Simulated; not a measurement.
Rb₂O (Fm-3m) from a database of computed structures, relaxed with r2SCAN, was run under altered settings. All numbers are computed, without spin polarisation but where a row says otherwise.

```
CELL_PARAMETERS angstrom
4.77082 0.00000 -0.08076
0.00000 4.77204 0.00000
-4.65652 0.00000 6.82810
ATOMIC_POSITIONS crystal
Rb 0.75000 0.00000 0.25000
Rb 0.25000 0.00000 0.75000
Rb 0.75000 0.50000 0.75000
Rb 0.25000 0.50000 0.25000
O 0.50000 0.50000 0.00000
O 0.50000 0.00000 0.50000
```

The base run's other keys:
```yaml
kpoints:
  mp_grid: { grid: [4, 4, 4] }
hamiltonian:
  xc: r2scan
scf:
  occupations: { method: fixed }
  n_extra_bands: 5
```

It takes 7 iterations with 3881 plane waves at 500 eV and 30 k points, and leaves a mean stress of 0.00 GPa. The gap over this mesh is 1.822 eV. It ran on 4 threads of Arm Neoverse V2, on a shared host.

Outcomes, with energy and stress as changes against the base:
```
                                                       setting            outcome  ΔF (meV/atom)  Δ mean stress (GPa)  gap on the mesh (eV)  iterations  wall time
                               kpoints.mp_grid.grid: [3, 3, 3]          converged           +0.6                 0.00                 1.820           7      2.3 s
                                              basis.xc_grid: 3          converged            0.0                 0.00                 1.822           7      3.8 s
                                            basis.ecutwfc: 600          converged           -1.6                 0.00                 1.822           7      5.4 s
                                 hamiltonian.dispersion: rvv10          converged              –                -0.73                 1.713           8      8.9 s
                      hamiltonian.xc: lda (cutoff then 420 eV)          converged              –                -2.60                 1.282           7      1.7 s
                                       basis.ecutrho_ratio: 12          converged            0.0                 0.00                 1.822           7      8.2 s
scf.occupations: cold 0.5 (narrowed to 0.24 eV by the program)          converged            0.0                 0.00                 1.822          14      7.2 s
                             scf.occupations: fermi_dirac 0.05          converged            0.0                 0.00                 1.822           7      4.4 s
                                  hamiltonian.dispersion: d3bj  converged, warned            -97                -0.63                 1.822           7      4.5 s
                                scf.occupations: gaussian 0.05          converged            0.0                 0.00                 1.822           7      4.5 s
                                        basis.ecutrho_ratio: 8          converged            0.0                 0.00                 1.822           7      5.9 s
                                          hamiltonian.xc: hse6            refused              –                    –                     –           –     0.02 s
```
A dash marks a value that wasn't obtained or can't be compared. Stress is positive in compression. The base took 4.3 s.

- basis.ecutwfc: 600. 5175 plane waves in place of 3881. The free energy moves by -1.6 meV an atom, the mean stress by 0.00 GPa and the gap on the mesh by 0.000 eV (to 1.822). The base cutoff was converged to that degree.
- hamiltonian.dispersion: rvv10. The mean stress moves by -0.73 GPa and the gap on the mesh by -0.109 eV (to 1.713).
- hamiltonian.xc: lda. The cutoff follows the functional, from 500 to 420 eV. The mean stress moves by -2.60 GPa and the gap on the mesh by -0.541 eV (to 1.282). It's another functional on the same cell, so totals aren't comparable.
- hamiltonian.dispersion: d3bj. The free energy moves by -97 meV an atom, the mean stress by -0.63 GPa and the gap on the mesh by 0.000 eV (to 1.822). A pairwise correction adds to energy, forces and stress after the SCF and leaves the bands alone. Warned: dispersion damping borrowed.
- hamiltonian.xc: hse6. The input is refused before any iteration. Error: YAML parse error: line 16 column 7: hamiltonian.xc: unknown variant `hse6`, expected one of […]

Within 1 meV an atom, 0.1 GPa and 0.005 eV of the base stay: kpoints.mp_grid.grid: [3, 3, 3]; basis.xc_grid: 3; basis.ecutrho_ratio: 12; scf.occupations: cold 0.5; scf.occupations: fermi_dirac 0.05; scf.occupations: gaussian 0.05; basis.ecutrho_ratio: 8.

Spin-orbit coupling is left out.
